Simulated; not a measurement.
17O NMR of the central transition in Na2MoO4

Cell: an entry of the Crystallography Open Database (COD), its atoms then relaxed with PBE in this cell.

Space group Fd-3m:1 (No. 227); a = 9.1089 Å.

| site | Wyckoff | site symmetry | x | y | z |
| --- | --- | --- | --- | --- | --- |
| Na | 16c | .-3m | 0.6250 | 0.6250 | 0.1250 |
| Mo | 8b | -43m | 0.0000 | 0.0000 | 0.5000 |
| O | 32e | .3m | 0.8871 | 0.8871 | 0.3871 |

One atom of each set is listed; the run and its k-mesh use a cell of 14 atoms with edges of 6.44, 6.44, 6.44 Å.

Method: Kohn–Sham DFT, PBE, plane waves and PAW, scalar-relativistic, 420 eV cutoff, Γ-centred 4×4×4 k-points, Fermi–Dirac smearing 0.02 eV.

17O has I = 5/2 and Q = -25.58 mb (Pyykkö 2018); at 11.7 T its Larmor frequency is ν₀ = 67.6 MHz. Only the quadrupole interaction is simulated: positions count from each site's isotropic chemical shift, and J coupling is left out, as are shift anisotropy and dipolar coupling, which fast spinning averages.

Simulated pattern of one O site (fast magic-angle spinning, Gaussian broadening 0.02 kHz):

offset (kHz), height and a bar:
```
  -0.5195          0 
  -0.4990          4 #
  -0.4785          6 ##
  -0.4580          6 ##
  -0.4375          6 ##
  -0.4170          6 ##
  -0.3965          7 ##
  -0.3760          7 ##
  -0.3555          7 ##
  -0.3350         12 ####
  -0.3145         73 ######################
  -0.2940         75 ######################
  -0.2735         53 ################
  -0.2530         47 ##############
  -0.2325         44 #############
  -0.2120         43 #############
  -0.1916         43 #############
  -0.1711         44 #############
  -0.1506         47 ##############
  -0.1301         53 ################
  -0.1096         64 ###################
  -0.0891        100 ##############################
  -0.0686         80 ########################
  -0.0481          3 #
```

(1) Which |C_Q| and η does the pattern imply?

Results:

(1) The pattern spans 0.430 kHz before broadening and its centre of gravity is at -0.201 kHz, which fixes P_Q; the places of the horns and steps fix η. That gives P_Q = 1.50 MHz, |C_Q| = 1.50 MHz and η = 0.00. The sign of C_Q can't be read from the pattern.

An axis of threefold or higher order runs through O, so V_zz lies along it and η is zero.

Without spin–orbit coupling (the program notes it for Mo) the gradients can shift by some per cent, and by up to a factor of two, as the program warns.

Cost: the run behind this (14 atoms in its input) took 15 s (wall time) on one thread of Intel Xeon Platinum 8375C (Ice Lake). The command was `dft run input.yaml --threads 1 --pin off --max-ram 2560MiB --backend cpu --events-out ev --progress --plain --runs-dir out`. The host was shared, so the time is rough. The program was a development build.
